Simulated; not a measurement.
# LiAlO$_{2}$: what symmetry allows forces and stress to be

```xyz
4
Lattice="1.3458 0.7682 4.5916 -1.3748 0.7589 4.6018 -0.0226 -1.5602 4.6023" Properties=species:S:1:pos:R:3 pbc="T T T"
Li    0.0000    0.0000    0.0000
Al   -0.0258   -0.0165    6.8979
O    -0.2010   -0.1384    3.5512
O     0.1493    0.1054   10.2445
```

Theory: DFT PBEsol, scalar-relativistic, plane waves, PAW.

Settings: cutoff 420 eV, Γ-centred mesh 9×9×9 on the computed 4-atom cell, Gaussian smearing of 0.02 eV; no spin polarisation.

This distorted cell has space group P-1, with 2 operations.

Without a calculation: in which directions can each atom feel a force?

A force must be left unchanged by every operation that keeps its atom in place, so it lies in the space that those operations leave fixed. Atoms that the group maps onto each other feel forces of one size.
```json
{"atom": "Li1", "site symmetry": "-1", "operations at the site": "2", "equivalent to atom": "1", "allowed force (Cartesian)": "none"}
{"atom": "Al2", "site symmetry": "-1", "operations at the site": "2", "equivalent to atom": "2", "allowed force (Cartesian)": "none"}
{"atom": "O3", "site symmetry": "1", "operations at the site": "1", "equivalent to atom": "3", "allowed force (Cartesian)": "any direction"}
{"atom": "O4", "site symmetry": "1", "operations at the site": "1", "equivalent to atom": "3", "allowed force (Cartesian)": "any direction"}
```

That leaves 3 independent force components of 12. A relaxation in this cell that keeps the symmetry moves the atoms in these directions alone.

And the stress tensor?

It must be invariant under the point group, which leaves 6 independent components.

Do the computed values obey this?

Yes. Forces (eV/Å):
```
Li1  0.000  0.000  0.000
Al2  0.000  0.000  0.000
O3   1.589  1.166 -5.017
O4  -1.589 -1.166  5.017
```

Stress (GPa, compression positive, xx yy zz yz xz xy): 19.74 31.33 -8.88 3.18 6.37 -5.71. The program imposes the same operations on density, forces and stress, so this confirms the analysis and is no independent test of the calculation.

Time and hardware: the PBEsol single point behind this (4 atoms in its input) took 6.9 s of wall time on one thread (processor not recorded). The program was a development build.
